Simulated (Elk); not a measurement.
# V: near-edge spectrum at the V L2,3 edge

```
V
1.0
     0.00000    1.89638    1.89638
     1.89638    0.00000    1.89638
     1.89638    1.89638    0.00000
V
1
Direct
  0.00000 0.00000 0.00000
```

The conventional cell has a = 3.793 Å, b = 3.793 Å, c = 3.793 Å, α = 90.00°, β = 90.00°, γ = 90.00°. V (atom 1) has 12 V at 2.68 Å as nearest neighbours.

Structure from Materials Project entry mp-8632 (possibly hypothetical), not relaxed further.

Spin polarisation is left out, and whether a magnetic state lies lower isn't shown here.

Level of theory: DFT, PBE, all-electron APW+lo, Dirac cores, scalar-relativistic bands with second-variational spin-orbit coupling in Elk 11.2.3 with local patches.

Sampling and basis: a Γ-centred 15×15×15 k mesh, Fermi–Dirac smearing of 0.272 eV, R·Kmax = 8 on the mean sphere radius, lmax = 10, no spin polarisation; no run of a second program bears this one out, and levels, gaps and moments can depend on Elk's basis and start; second-variational spin–orbit splittings of p shells run somewhat low.

The V 2p shell is put among the bands by a local orbital, and Im ε is summed over dipole transitions between independent particles: no core hole and no many-body shifts, Lorentzian width 0.27 eV, then smoothed by a Gaussian of σ = 0.45 eV. The mean is that of the xx, yy and zz components. Energies count from the threshold (the core level to the lowest empty state), 494 eV on the Kohn–Sham scale; measured edges lie higher. Transitions from the deeper spin–orbit partner start 7.0 eV higher, and overlap the range shown. Heights depend on the basis, and the smearing of the occupations adds weight just under the threshold. Peak positions grow less certain, by 1 to 2 eV, past some 12 eV over an onset, and fine ripples come from the finite k mesh.

(1) Where do the distinct peaks (prominence of 5 units or more within the range shown) of the orientation-averaged spectrum lie (height, with the largest as 100)?

(2) Tabulate the spectrum, scaled to 100 at the maximum of the mean.

Results:

(1) 2.7 eV (100), 9.7 eV (63).

(2) 
```json
{"E − threshold (eV)": "-1.4", "mean": "6"}
{"E − threshold (eV)": "-0.6", "mean": "21"}
{"E − threshold (eV)": "0.3", "mean": "52"}
{"E − threshold (eV)": "1.2", "mean": "74"}
{"E − threshold (eV)": "2.0", "mean": "89"}
{"E − threshold (eV)": "2.9", "mean": "100"}
{"E − threshold (eV)": "3.7", "mean": "60"}
{"E − threshold (eV)": "4.6", "mean": "29"}
{"E − threshold (eV)": "5.4", "mean": "22"}
{"E − threshold (eV)": "6.3", "mean": "22"}
{"E − threshold (eV)": "7.2", "mean": "33"}
{"E − threshold (eV)": "8.0", "mean": "42"}
{"E − threshold (eV)": "8.9", "mean": "53"}
{"E − threshold (eV)": "9.7", "mean": "63"}
{"E − threshold (eV)": "10.6", "mean": "46"}
{"E − threshold (eV)": "11.4", "mean": "28"}
{"E − threshold (eV)": "12.3", "mean": "27"}
{"E − threshold (eV)": "13.2", "mean": "24"}
{"E − threshold (eV)": "14.0", "mean": "21"}
{"E − threshold (eV)": "14.9", "mean": "18"}
{"E − threshold (eV)": "15.7", "mean": "19"}
{"E − threshold (eV)": "16.6", "mean": "20"}
{"E − threshold (eV)": "17.4", "mean": "18"}
```

Run time: the Elk run behind this needed 3.7 min of wall time on one thread of Arm Neoverse N1. The command was `OMP_NUM_THREADS=1 elk`. The host was shared with other jobs.
